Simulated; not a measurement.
# LaN: levels with and without spin–orbit coupling

```yaml
crystal:
  lattice:
    - [0.00000, 2.65030, 2.65030]
    - [2.65030, 0.00000, 2.65030]
    - [2.65030, 2.65030, 0.00000]
  atoms:
    - { symbol: La, position: [0.00000, 0.00000, 0.00000] }
    - { symbol: N, position: [0.50000, 0.50000, 0.50000] }
```

Atoms are numbered in the order listed.

Structure from Materials Project entry mp-256 (possibly hypothetical), not relaxed further.

Methods: DFT, PBE, all-electron LAPW, scalar-relativistic; DFT, PBE, all-electron LAPW, Dirac equation with spin-orbit coupling.

Numerical set-up: a Γ-centred 12×12×12 k mesh, Fermi–Dirac smearing of 0.05 eV, basis error target 0.5 meV/atom, no spin polarisation.

Levels between -6 and 2 eV, each run counted from its own valence-band top where it has a gap, else its Fermi level. Scalar levels are listed once for both spins; with the coupling every spinor state is counted. Levels near the edges of the range can cross them.

(1) At Γ (0.000, 0.000, 0.000) the scalar-relativistic levels are -0.49 (×3). What are they with spin–orbit coupling?

(2) At X (0.500, 0.000, 0.500) the scalar-relativistic levels are -0.21 (×2), -0.08, -0.01. What are they with spin–orbit coupling?

Answers

(1) -0.58 (×2), -0.50 (×4).

(2) -0.43 (×2), -0.16 (×2), -0.12 (×2), 0.03 (×2).

Of two timed runs behind this (inputs of 2 atoms), the shorter took 17 s of wall time and the longer 2.7 min, on one thread (processor not recorded). The program was a development build.
